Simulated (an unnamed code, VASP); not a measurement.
# GaP in VASP and in the unnamed code

```
Ga P
1.0
     0.06827    2.72541    2.72541
     2.72541    0.06827    2.72541
     2.79368    2.79368    0.00000
Ga P
1 1
Direct
  0.00332 0.00332 0.99668
  0.24668 0.24668 0.25332
```

Change from the starting cell: shear_xy strain +5.0%.

Alike in both runs: task single point; functional PBE; k mesh 8 × 8 × 8; occupations fermi-dirac, width 0.02 eV; no spin polarisation.

|  | VASP | unnamed code |
| --- | --- | --- |
| version | VASP 6.6.1 | unnamed code |
| potentials or method | VASP PAW PBE potentials, release 64 (Ga_d, P) | plane waves, PAW |
| plane-wave cutoff (eV) | 520 | 420 |
| valence electrons in the cell | 18 | 18 |

VASP gave:

| Property | Result |
| --- | --- |
| gap on the k mesh at the Fermi level (eV) | 1.13 |
| pressure (GPa) | 2.5 |
| largest component of the traceless stress (GPa) | 3.45 |
| rms of the force components (eV/Å) | 0.015 |

Q: Estimate the unnamed code's values.

A: gap on the k mesh at the Fermi level (eV): 1.13; pressure (GPa): 2.6; largest component of the traceless stress (GPa): 3.46; rms of the force components (eV/Å): 0.017.

Atom by atom the forces differ by 0.002 eV/Å (rms over components).

A k mesh can miss the band edges.

Cost of the runs:

- unnamed code: 0.7 s of wall time on 4 threads of an AMD EPYC 9R45 (Zen 5), started by `dft run input.yaml --threads 4 --pin off --max-ram 4608MiB --backend cpu --events-out ev --progress --plain --runs-dir out`.

Each run was timed once on a shared host, so it is rough. A time includes anything else that the run computed. The unnamed code was a development build. These times show the scale of the cost.
